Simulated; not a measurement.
Wanted: the native input for a run.

```yaml
Task: phonons
Functional: LDA
Potentials_or_basis: built-in PAW
Cutoff: "420 eV (not typed: the program's choice for these potentials)"
k_mesh: 7 × 7 × 7
Occupations: fermi-dirac, width 0.05 eV
Spin: no spin polarisation
```

B2W:

```
W B
1.0
     3.02000    0.00000    0.00000
    -1.51000    2.61540    0.00000
     0.00000    0.00000    3.05000
W B
1 2
Direct
  0.00000 0.00000 0.00000
  0.66667 0.33333 0.50000
  0.33333 0.66667 0.50000
```

One way to write it, as run:

input.yaml

```yaml
crystal:
  lattice:
    - [3.02, 0.0, 0.0]
    - [-1.51, 2.6153967194, 0.0]
    - [0.0, 0.0, 3.05]
  atoms:
    - { symbol: W, position: [0.0, 0.0, 0.0] }
    - { symbol: B, position: [0.6666666667, 0.3333333333, 0.5] }
    - { symbol: B, position: [0.3333333333, 0.6666666667, 0.5] }
hamiltonian:
  xc: lda
  pseudopotentials: { kind: paw }
kpoints:
  mp_grid: { grid: [7, 7, 7] }
scf:
  occupations: { method: fermi_dirac, width: 0.05 }
phonons:
  method: dfpt
```

Potentials or basis: built-in PAW.

Command:

```sh
$ dft run input.yaml --threads 2 --pin off --max-ram 5632MiB --backend cpu --events-out ev --progress --plain --runs-dir out
```

It gave:

| Item | Value |
| --- | --- |
| Band gap on the k mesh | none (metal or under the smearing width) |
| Highest phonon frequency at Γ | 900 cm⁻¹ |

It took 6.2 s on 2 threads of Arm Neoverse V1 (shared host), peak memory 0.36 GiB.
